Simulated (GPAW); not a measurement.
# ZrSe2 (P-3m1) in GPAW: a series of runs

The runs below take ZrSe2 through band structure, with LDA, r2SCAN.

Program: GPAW 26.7.0. These are calculated values, not measurements. Logs are shortened: lines on timing, memory, paths and dates and some standing lists are left out, and cuts for length are marked. The log counts tension as positive stress, the text compression.

**What was measured.**

From “Stress-Tuned Optical Transitions in Layered 1T-MX2 (M= Hf, Zr, Sn; X= S, Se) Crystals”, 2022, arxiv:2210.12074, for a bulk crystal of ZrSe2: band gap 1.2 eV (indirect).

The runs below are set against these values where they give the same quantity.

## 1. The crystal as given

The structure is trigonal, space group P-3m1 (No. 164). The conventional cell has a = 3.798 Å, b = 3.798 Å, c = 6.192 Å, α = 90.00°, β = 90.00°, γ = 120.00°. Zr (site symmetry -3m) is surrounded by 6 Se at 2.68 Å. Se (site symmetry 3m) is surrounded by 3 Zr at 2.68 Å.

## 2. Band structure, LDA

Input file run.py:

```python
from ase import Atoms
from ase.dft.bandgap import bandgap
from ase.io import write
from ase.units import Bohr, GPa
from gpaw import GPAW, PW
from gpaw.elf import elf_from_dft_calculation

atoms = Atoms(['Zr', 'Se', 'Se'],
              cell=[[3.798, 0.0, 0.0],
                    [-1.899, 3.2891644836, 0.0],
                    [0.0, 0.0, 6.192]],
              scaled_positions=[[0.0, 0.0, 0.0],
                                [0.6666666667, 0.3333333333, 0.75],
                                [0.3333333333, 0.6666666667, 0.25]],
              pbc=True)

calc = GPAW(mode=PW(600),
            xc='LDA',
            kpts={'size': (8, 8, 5), 'gamma': True},
            occupations={'name': 'fermi-dirac', 'width': 0.05},
            nbands=24,
            convergence={'density': 1e-05, 'energy': 1e-05},
            maxiter=150,
            txt='gpaw.txt')
atoms.calc = calc
energy = atoms.get_potential_energy()
forces = atoms.get_forces()
stress = atoms.get_stress()
calc.write('gs.gpw')
write('result.traj', atoms)
print(f'Energy: {energy:.6f} eV')
print('Forces (eV/A):')
print(forces.round(4))
print('Stress (GPa):', (stress / GPa).round(3))
print('Fermi level:', round(calc.get_fermi_level(), 4), 'eV')
print(f'Gap: {bandgap(calc)[0]:.4f} eV, direct: {bandgap(calc, direct=True)[0]:.4f} eV')

# fields on the real-space grid
write('density.cube', atoms, data=calc.get_pseudo_density() * Bohr**3)
write('potential.cube', atoms, data=calc.get_electrostatic_potential())
write('elf.cube', atoms, data=elf_from_dft_calculation(calc).data)

path = atoms.cell.bandpath('GMKGALHA,LM,KH', npoints=60, eps=1e-4)
bs_calc = calc.fixed_density(kpts=path, symmetry='off', nbands=39,
                             convergence={'bands': 'CBM+6.0', 'eigenstates': 1e-6}, txt='bands.txt')
bs = bs_calc.band_structure()
bs.write('bs.json')
print(f'Gap on the path: {bandgap(bs_calc)[0]:.4f} eV')
```

Potentials or basis: the program's PAW data sets (release 1.2.1) made for this functional, pw.

Command:

```sh
> OMP_NUM_THREADS=1 python run.py
```

gpaw.txt:

```text
__  _  _
 | _ |_)|_||  |
 |__||  | ||/\| - 26.7.0

Input parameters:
  mode=PW(ecut=600.0),
  convergence={'density': 1e-05, 'energy': 1e-05},
  kpts=MonkhorstPack(size=(8, 8, 5), gamma=True),
  maxiter=150,
  nbands=24,
  occupations=Occupations(name='fermi-dirac', width=0.05),
  xc=XC(name='LDA')

Diagonalizing LCAO Hamiltonian
Converting LCAO to pw mode

            Se

        Se

       Zr

Atoms  # Å, Bohr magnetons
|   | symbol |         x |        y |        z |    initial magnetic moments |
|---|--------|-----------|----------|----------|-----------------------------|
| 0 |     Zr |  0.000000 | 0.000000 | 0.000000 | ( 0.0000,  0.0000,  0.0000) |
| 1 |     Se |  1.899000 | 1.096388 | 4.644000 | ( 0.0000,  0.0000,  0.0000) |
| 2 |     Se | -0.000000 | 2.192776 | 1.548000 | ( 0.0000,  0.0000,  0.0000) |

Unit cell  # Å
| periodic |         x |        y |        z |  lengths |     angles |
|----------|-----------|----------|----------|----------|------------|
|      yes |  3.798000 | 0.000000 | 0.000000 | 3.798000 |  90.000000 |
|      yes | -1.899000 | 3.289164 | 0.000000 | 3.798000 |  90.000000 |
|      yes |  0.000000 | 0.000000 | 6.192000 | 6.192000 | 120.000000 |

Number of symmetries: 12
Symmetry operations  # r_c * U_cc + t_c -> r_c
|    | kind |            matrix            |
|----|------|------------------------------|
|  0 |  σ   |  1, 1, 0,  0,-1, 0,  0, 0, 1 |
|  1 |  S6  |  1, 1, 0, -1, 0, 0,  0, 0,-1 |
|  2 |  E   |  1, 0, 0,  0, 1, 0,  0, 0, 1 |
|  3 |  C2  |  1, 0, 0, -1,-1, 0,  0, 0,-1 |
|  4 |  C2  |  0, 1, 0,  1, 0, 0,  0, 0,-1 |
|  5 |  C3  |  0, 1, 0, -1,-1, 0,  0, 0, 1 |
|  6 |  S6  |  0,-1, 0,  1, 1, 0,  0, 0,-1 |
|  7 |  σ   |  0,-1, 0, -1, 0, 0,  0, 0, 1 |
|  8 |  σ   | -1, 0, 0,  1, 1, 0,  0, 0, 1 |
|  9 |  i   | -1, 0, 0,  0,-1, 0,  0, 0,-1 |
| 10 |  C3  | -1,-1, 0,  1, 0, 0,  0, 0, 1 |
| 11 |  C2  | -1,-1, 0,  0, 1, 0,  0, 0,-1 |

BZ-sampling:
  Number of BZ points: 320
  Number of IBZ points: 40

  Monkhorst-Pack size: [8, 8, 5]
  Monkhorst-Pack shift: [0.0625, 0.0625, 0.0]

K-points  # in reciprocal-cell coordinates
|     |                                coordinates |     weight |
|-----|--------------------------------------------|------------|
|   0 | (  0.00000000,   0.00000000,   0.00000000) | 0.00312500 |
|   1 | (  0.00000000,   0.00000000,   0.20000000) | 0.00625000 |
|   2 | (  0.00000000,   0.00000000,   0.40000000) | 0.00625000 |
|   3 | (  0.12500000,   0.00000000,  -0.40000000) | 0.01875000 |
|   4 | (  0.12500000,   0.00000000,  -0.20000000) | 0.01875000 |
|   5 | (  0.12500000,   0.00000000,   0.00000000) | 0.01875000 |
|   6 | (  0.12500000,   0.00000000,   0.20000000) | 0.01875000 |
|   7 | (  0.12500000,   0.00000000,   0.40000000) | 0.01875000 |
|   8 | (  0.25000000,  -0.12500000,   0.00000000) | 0.01875000 |
|   9 | (  0.25000000,  -0.12500000,   0.20000000) | 0.03750000 |
| ... |                                            |            |
|  39 | (  0.50000000,   0.50000000,   0.40000000) | 0.01875000 |

Plane wave coefficients: 2611
Cutoff: 600.0 eV

Spin-components: 1 (collinear spins)
Bands:           24
Projectors:      16
Spin-degeneracy: 2
Datatype:        complex128

Parallelization:
  kpt:    1
  domain: 1
  band:   1

Density:
  Valence electrons: 24.0
  Components: 1
  Grid points: [24 24 35]
  Charge: 0.0  # |e|

Potential:
  Grid points: [24 24 35]

species:
  Zr:
    name:    Zirconium
    Z:       40.0
    valence: 12
    core:    28
    charge:  0.0  # [|e|]
    compensation charges:
      type: gauss
      rc: 0.40  # [Å]
      lmax: 2
    cutoffs:
      filter: 2.39  # [Å]
      core: 1.59  # [Å]
    projectors
    | kind |    occ | energy [eV] | rcut [Å] |
    |------|--------|-------------|----------|
    |   4s |  2.000 |     -54.491 |    1.323 |
    |   5s |  2.000 |      -4.587 |    1.323 |
    |   4p |  6.000 |     -32.510 |    1.334 |
    |   5p |  0.000 |      -1.548 |    1.334 |
    |   4d |  2.000 |      -3.736 |    1.244 |
    |    d |        |      23.475 |    1.244 |

    Using partial waves for Zr as LCAO basis

  Se:
    name:    Selenium
    Z:       34.0
    valence: 6
    core:    28
    charge:  0.0  # [|e|]
    compensation charges:
      type: gauss
      rc: 0.27  # [Å]
      lmax: 2
    cutoffs:
      filter: 1.77  # [Å]
      core: 2.67  # [Å]
    projectors
    | kind |    occ | energy [eV] | rcut [Å] |
    |------|--------|-------------|----------|
    |   4s |  2.000 |     -17.472 |    0.847 |
    |   4p |  4.000 |      -6.656 |    1.005 |
    |    s |        |       9.739 |    0.847 |
    |    p |        |      20.555 |    1.005 |
    |    d |        |       0.000 |    0.847 |

    Using partial waves for Se as LCAO basis

Reference energy: -229820.909977  # eV

eigensolver:
  PPCG
  Converge bands: occupied
  niter=2

density mixing:
  MSR1-Mixer
  Pratt-step length: 0.05
  Maximum mixing coefficient: 0.75
  Old densities: 10
  SVD Regularization: 0.005
  Good broyden scale: 1.0
  Trust region scale: 1.0
  Backstep threshold: 4.0
  History deletion threshold: 6.0
  Fourier metric: weight=20.0, sigma=0.015

occupation numbers:
  Fermi-Dirac:
    width: 0.0500  # eV

poisson solver:
  ecut: 4800.0  # eV

xc functional:
  name: None

convergence criteria:
- Maximum integral of absolute [dens]ity change: 1e-05 electrons / valence electron
- Maximum [total energy] change in last 3 cyles: 1e-05 eV / valence electron
- Maximum integral of absolute [eigenst]ate change: 4e-08 eV^2 / valence electron
maximum number of iterations: 150

SCF iterations
|iter     | |      energy | eigst |  dens |
|---------|-|-------------|-------|-------|
|iter:   1| |  -21.003292 | +0.05 |       |
|iter:   2| |  -20.896292 | -1.92 | -1.11 |
|iter:   3| |  -20.545062 | -1.60 | -1.15 |
|iter:   4| |  -20.536861 | -2.60 | -1.64 |
|iter:   5| |  -20.533179 | -3.13 | -1.95 |
|iter:   6| |  -20.529980 | -3.88 | -2.14 |
|iter:   7| |  -20.529981 | -5.54 | -3.35 |
|iter:   8| |  -20.529983c| -6.51 | -3.81 |
|iter:   9| |  -20.529983c| -7.66c| -4.56 |
|iter:  10| |  -20.529983c| -8.05c| -5.38c|

Converged in 10 steps
Energy contributions relative to reference atoms: (reference = -229820.909977)

Energy contributions:
  Kinetic:          19.512028
  Coulomb:         -22.407636
  Zero:              0.347483
  External:          0.000000
  Xc:              -17.981500
  Entropy:          -0.000717
  Spinorbit:         0.000000
  ----------------------------
  Free energy:     -20.530341
  Extrapolated:    -20.529983

dipole moment: (-6.942341, -12.024488, -22.636639)  # |e|*Ang

Fermi level: 5.502
Eigenvalues  # (at kpt = [0.000, 0.000, 0.000])
| band index |      eig [eV] | occ [0-2] |
|------------|---------------|-----------|
|          0 |       -43.983 |     2.000 |
|        ... |               |           |
|          4 |        -7.911 |     2.000 |
|          5 |        -6.654 |     2.000 |
|          6 |         0.631 |     2.000 |
|          7 |         2.622 |     2.000 |
|          8 |         2.622 |     2.000 |
|          9 |         5.297 |     1.967 |
[... 8 lines left out ...]
|         18 |        10.300 |     0.000 |
|         19 |        14.256 |     0.000 |
|        ... |               |           |
|         23 |        18.242 |     0.000 |

Gap: 0.335 eV
Transition (v -> c):
  (s=0, k=0, n=11, [0.00, 0.00, 0.00]) -> (s=0, k=39, n=12, [0.50, 0.50, 0.40])
Direct/indirect transitions are different
Direct gap: 0.981 eV
Transition at: (s=0, k=0, n=11, [0.00, 0.00, 0.00])

Forces  # eV/Ang
|        x |       y |        z |
|----------|---------|----------|
| -0.00000 | 0.00000 |  0.00000 |  # Zr   0
|  0.00000 | 0.00000 |  0.11490 |  # Se   1
| -0.00000 | 0.00000 | -0.11490 |  # Se   2

Stress tensor  # eV/Ang^3
|        x |        y |        z |
|----------|----------|----------|
| 0.025495 | 0.000000 | 0.000000 |
| 0.000000 | 0.025495 | 0.000000 |
| 0.000000 | 0.000000 | 0.013623 |

# Writing to gs.gpw (mode='')
```

Run time: 1.8 min. Hardware: 1 thread of Arm Neoverse V1, shared host; peak memory 0.37 GiB.

What came out:

```
Free energy             : -20.5303 eV
Pressure                : -3.5 GPa
Largest force           : 0.115 eV/Å
Band gap on the k mesh  : 0.33 eV, indirect (least direct gap 0.98 eV)
Band gap along the path : 0.29 eV, indirect (least direct gap 0.98 eV)
```

Forces on the atoms (eV/Å):
```
Zr   0.000  0.000  0.000
Se   0.000  0.000  0.115
Se   0.000  0.000 -0.115
```

Levels at the corners of the path, in eV from the valence-band top:
| point | band 9 | band 10 | band 11 | band 12 | band 13 | band 14 | band 15 | band 16 |
| --- | --- | --- | --- | --- | --- | --- | --- | --- |
| Γ | -2.73 | -0.06 | -0.06 | -0.01 | 0.97 | 0.97 | 1.49 | 4.32 |
| M | -2.70 | -2.51 | -2.16 | -1.37 | 0.49 | 2.43 | 2.76 | 4.77 |
| K | -3.58 | -2.32 | -2.32 | -1.75 | 1.60 | 2.53 | 2.53 | 4.02 |
| Γ | -2.73 | -0.06 | -0.06 | -0.01 | 0.97 | 0.97 | 1.49 | 4.32 |
| A | -2.69 | -2.13 | -0.23 | -0.23 | 0.95 | 0.95 | 1.87 | 4.72 |
| L | -2.68 | -2.54 | -1.06 | -0.98 | 0.29 | 2.43 | 2.75 | 4.47 |
| H | -3.39 | -2.39 | -2.00 | -2.00 | 1.67 | 2.12 | 2.12 | 4.85 |
| A | -2.69 | -2.13 | -0.23 | -0.23 | 0.95 | 0.95 | 1.87 | 4.72 |
| L | -2.68 | -2.54 | -1.06 | -0.98 | 0.29 | 2.43 | 2.75 | 4.47 |
| M | -2.70 | -2.51 | -2.16 | -1.37 | 0.49 | 2.43 | 2.76 | 4.77 |
| K | -3.58 | -2.32 | -2.32 | -1.75 | 1.60 | 2.53 | 2.53 | 4.02 |
| H | -3.39 | -2.39 | -2.00 | -2.00 | 1.67 | 2.12 | 2.12 | 4.85 |

[end of part 1 of 2]
